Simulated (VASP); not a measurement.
# GaAs, relaxation of the cell: which settings are enough?

GaAs, P1 (no. 1), 2 atoms in the cell. PBE with D3(BJ), relaxation of the cell; PAW potentials As, Ga_d (PBE set). VASP 6.6.1.

Wanted: cell lengths a, b, c within 0.2 %; volume within 0.4 %.

Cell lengths a, b, c: deviations are given in % of the longest one.

The series start from Relaxations run in a row: 2; Cutoff ENCUT (eV): 400; Force threshold EDIFFG (eV/Å): -0.01; Relaxation method: conjugate gradient, POTIM 0.5; Precision mode: Accurate. Each series keeps the choices made before it, and each single choice may use up half of a tolerance. Times cover all steps of a run.

## Relaxations run in a row

| Relaxations run in a row | Cell lengths a, b, c, largest deviation against the largest value | Volume (Å³/atom) | Time (s) |
|---|---|---|---|
| 1 | 0 % | 22.85 | 73 |
| 2 | 0 % | 22.85 | 89 |
| 3 (reference) | 0 % | 22.85 | 103 |

Chosen: 1, the loosest value from which every tighter one stays within half of the tolerance.

## Cutoff ENCUT (eV)

| Cutoff ENCUT (eV) | Cell lengths a, b, c, largest deviation against the largest value | Volume (Å³/atom) |
|---|---|---|
| 250 | 0.76 % | 22.43 |
| 300 | 0.0065 % | 22.9 |
| 350 | 0.092 % | 22.85 |
| 400 | 0.078 % | 22.85 |
| 450 | 0.017 % | 22.9 |
| 500 | 0.0077 % | 22.91 |
| 550 (reference) | 0 % | 22.91 |

Chosen: 450.

## Force threshold EDIFFG (eV/Å)

| Force threshold EDIFFG (eV/Å) | Cell lengths a, b, c, largest deviation against the largest value | Volume (Å³/atom) |
|---|---|---|
| -0.05 | 0.15 % | 22.9 |
| -0.02 | 0.016 % | 22.9 |
| -0.01 | 0.016 % | 22.9 |
| -0.005 | 0.016 % | 22.9 |
| -0.002 (reference) | 0 % | 22.89 |

Chosen: -0.02.

The chosen run and the next tighter one took the same steps, so the threshold itself isn't tested here.

## Relaxation method

| Relaxation method | Cell lengths a, b, c, largest deviation against the largest value | Volume (Å³/atom) |
|---|---|---|
| conjugate gradient, POTIM 0.5 | 0 % | 22.9 |
| conjugate gradient, POTIM 0.2 | 0.017 % | 22.9 |
| conjugate gradient, POTIM 1.0 | 0.0085 % | 22.9 |
| quasi-Newton, POTIM 0.5 | 0.044 % | 22.89 |
| quasi-Newton, POTIM 0.5, at least 5 electronic steps | 0.044 % | 22.89 |
| velocity quench, POTIM 0.1 | 0.075 % | 22.91 |

Chosen: conjugate gradient, POTIM 0.5.

## Precision mode

| Precision mode | Cell lengths a, b, c, largest deviation against the largest value | Volume (Å³/atom) | Time (s) |
|---|---|---|---|
| Accurate | 0 % | 22.9 | 89 |
| Normal | 0.0057 % | 22.89 | 42 |
| High | 0.074 % | 22.9 | 70 |

Chosen: Normal, the fastest of those that stay within half of the tolerance.

## All choices together

| Input | Cell lengths a, b, c, largest deviation against the largest value | Volume (Å³/atom) |
|---|---|---|
| the program's own cutoff and thresholds (naive) | 0.036 % | 22.86 |
| chosen settings | 0.026 % | 22.89 |
| reference settings throughout | 0 % | 22.91 |

The tolerance is met.

Values of the reference run: Cell lengths a, b, c: 4.017, 4.016, 4.016 Å.

## The input

INCAR.step1:
```
SYSTEM = GaAs
ALGO = Normal
EDIFF = 1E-7
EDIFFG = -0.02
ENCUT = 450
GGA = PE
IBRION = 2
ISIF = 3
ISMEAR = 0
ISYM = 0
IVDW = 12
KPAR = 4
LASPH = .TRUE.
LCHARG = .FALSE.
LREAL = .FALSE.
LWAVE = .FALSE.
NELM = 100
NSW = 80
POTIM = 0.5
PREC = Normal
SIGMA = 0.05
```

INCAR.step2, as INCAR.step1 but for:
```
- EDIFFG = -0.02
- IBRION = 2
- ISIF = 3
- NSW = 80
- POTIM = 0.5
+ ISIF = 2
+ NSW = 0
```

KPOINTS:
```
k-points
0
Gamma
  6 6 6
```

POSCAR.step1:
```
GaAs
1.0
   -0.0118990000      2.9313760000      2.9126710000
    2.8906740000      0.0094420000      2.8913310000
    2.8859180000      2.9052790000      0.0141980000
As Ga
1 1
Direct
    0.7443370000      0.7549520000      0.7551500000
    0.0056630000     -0.0049520000     -0.0051500000
```

POSCAR.step2:
```
GaAs
1.0
    0.0001711614      2.8404018875      2.8395569200
    2.8386377470      0.0000281166      2.8395371954
    2.8385185904      2.8403564841      0.0002089628
As Ga
1 1
Direct
    0.7500097225      0.7499996397      0.7500152103
    0.9999902775      0.0000003603      0.9999847897
```

Commands (each step's output is kept before the next begins):
```
cat potpaw_PBE.64/As/POTCAR potpaw_PBE.64/Ga_d/POTCAR > POTCAR
cp INCAR.step1 INCAR
cp POSCAR.step1 POSCAR
mpirun -np 4 vasp_std > vasp.out
# POSCAR: the CONTCAR of the step before
cp INCAR.step2 INCAR
cp POSCAR.step2 POSCAR
mpirun -np 4 vasp_std > vasp.out
```

The naive input happens to agree within the tolerance here, in 28 s.

Limits: the start was distorted on purpose (volume up by 6 %, random strain, atoms moved at random), so the space group given is the start's and not the crystal's.

The chosen input took VASP 6.6.1 42 s on 4 cores (Intel Xeon Platinum 8488C (Sapphire Rapids)), a shared host.

## An input that fails: cell relaxed at a low cutoff (with PREC = Low)

It runs to its end, but against the unchanged starting input it is off by 1.2 % in the cell lengths a, b, c, 3.4 % in the volume.

Changes against the starting input:
```
(all steps)
- PREC = Accurate
- ENCUT = 400
+ PREC = Low
+ ENCUT = 250
(POSCAR.step3)
-    0.0001556751      2.8389694465      2.8380702108
-    2.8370515662      0.0000957914      2.8379679088
-    2.8369061653      2.8388144367      0.0003026389
+    0.0001886000      2.8105140742      2.8072884190
+    2.8041769181      0.0021822799      2.8051260065
+    2.8037509192      2.8080027477      0.0026684978
-    0.7500044578      0.7500043558      0.7500234599
-    0.9999955422      0.9999956442      0.9999765401
+    0.7497712711      0.7501295212      0.7502123327
+    0.0002287289      0.9998704788      0.9997876673
```
